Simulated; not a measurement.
# SiCl4: one candidate structure, part 2 of 3

Where does SiCl4 go from the start given, structure listed in a database for this formula (P2_1/c, No. 14)?

DFT PBE, scalar-relativistic, plane waves, PAW.

## Step 4: Changing settings: symmetry.detect false, chi_scale 0.3

The input, input.yaml:

```yaml
crystal:
  lattice:
    - [10.8801076884, 0.0, -0.1392911175]
    - [0.0, 7.0056391498, 0.0]
    - [-2.6676491328, 0.0, 10.6046975499]
  atoms:
    - { symbol: Si, position: [0.7501367593, 0.068663306, 0.6619113528] }
    - { symbol: Si, position: [0.2498632407, 0.568663306, 0.8380886472] }
    - { symbol: Si, position: [0.2498632407, 0.931336694, 0.3380886472] }
    - { symbol: Si, position: [0.7501367593, 0.431336694, 0.1619113528] }
    - { symbol: Cl, position: [0.6052222531, 0.9308025675, 0.711649087] }
    - { symbol: Cl, position: [0.3947777469, 0.4308025675, 0.788350913] }
    - { symbol: Cl, position: [0.3947777469, 0.0691974325, 0.288350913] }
    - { symbol: Cl, position: [0.6052222531, 0.5691974325, 0.211649087] }
    - { symbol: Cl, position: [0.9075251225, 0.0664754499, 0.810688905] }
    - { symbol: Cl, position: [0.0924748775, 0.5664754499, 0.689311095] }
    - { symbol: Cl, position: [0.0924748775, 0.9335245501, 0.189311095] }
    - { symbol: Cl, position: [0.9075251225, 0.4335245501, 0.310688905] }
    - { symbol: Cl, position: [0.7895822109, 0.9336066954, 0.5114160348] }
    - { symbol: Cl, position: [0.2104177891, 0.4336066954, -0.0114160348] }
    - { symbol: Cl, position: [0.2104177891, 0.0663933046, 0.4885839652] }
    - { symbol: Cl, position: [0.7895822109, 0.5663933046, 1.0114160348] }
    - { symbol: Cl, position: [0.6979777723, 0.3435735538, 0.6140285337] }
    - { symbol: Cl, position: [0.3020222277, 0.8435735538, 0.8859714663] }
    - { symbol: Cl, position: [0.3020222277, 0.6564264462, 0.3859714663] }
    - { symbol: Cl, position: [0.6979777723, 0.1564264462, 0.1140285337] }
  symmetry: { detect: false }
basis:
  ecutwfc: 420
kpoints:
  mp_grid: { grid: [4, 4, 4] }
hamiltonian:
  xc: pbe
scf:
  occupations: { method: gaussian, width: 0.02 }
  initial_density: { chi_scale: 0.3 }
output:
  forces: true
  eigenvalues: true
  stress: true
```

Run with:

```bash
$ dft run input.yaml --threads 4 --pin off --max-ram 10240MiB --backend cpu --events-out ev --progress --plain --runs-dir out
```

The log of the run, cut to the lines that bear on the results:

```text
Warning: RAYON_NUM_THREADS=4 ignored (pool sized by the plan → 4); use --threads N
[...]
Pseudopotentials: kind: paw
Pseudopotential: Si, paw, valence charge 4, recommended cutoff 420 eV (normal), Si.paw
Pseudopotential: Cl, paw, valence charge 7, recommended cutoff 420 eV (normal), Cl.paw
Functional definition: PBE
[...]
Crystal: 20 atoms, lattice volume = 805.709 Å³
[...]
  atom   5  Cl    -0.00019113    -0.00046803    -0.00017794
  atom   6  Cl     0.00019796    -0.00047002     0.00017408
  atom   7  Cl     0.00019962     0.00047126     0.00017337
  atom   8  Cl    -0.00019067     0.00046756    -0.00017773
[...]
--- Stress (GPa, compression-positive) ---
        0.003981       0.000000      -0.001505
        0.000000      -0.006469       0.000000
       -0.001505       0.000000       0.005287
  P = ⅓ Tr σ = 0.0009 GPa (0.009 kbar)
--- Band table (eV; the first three rows and the last of 36) ---
[...]
```

Run time: 54 s. Hardware: 4 threads of Arm Neoverse V2, shared host; peak memory 2.5 GiB.

| run | ending | energy change | pressure (GPa) | gap (eV) | force (eV/Å) | cycles | time |
| --- | --- | --- | --- | --- | --- | --- | --- |
| step 3 | converged | 0 | 0.0 | 5.51 | 0.00 | - | 6.8 min |
| variant | converged | 0.0 meV/atom | 0.0 | 5.51 | 0.00 | 8 | 54 s |

With the changed use of symmetry and start the energy agrees within 0.5 meV/atom.

(Continued in part 3 of 3.)
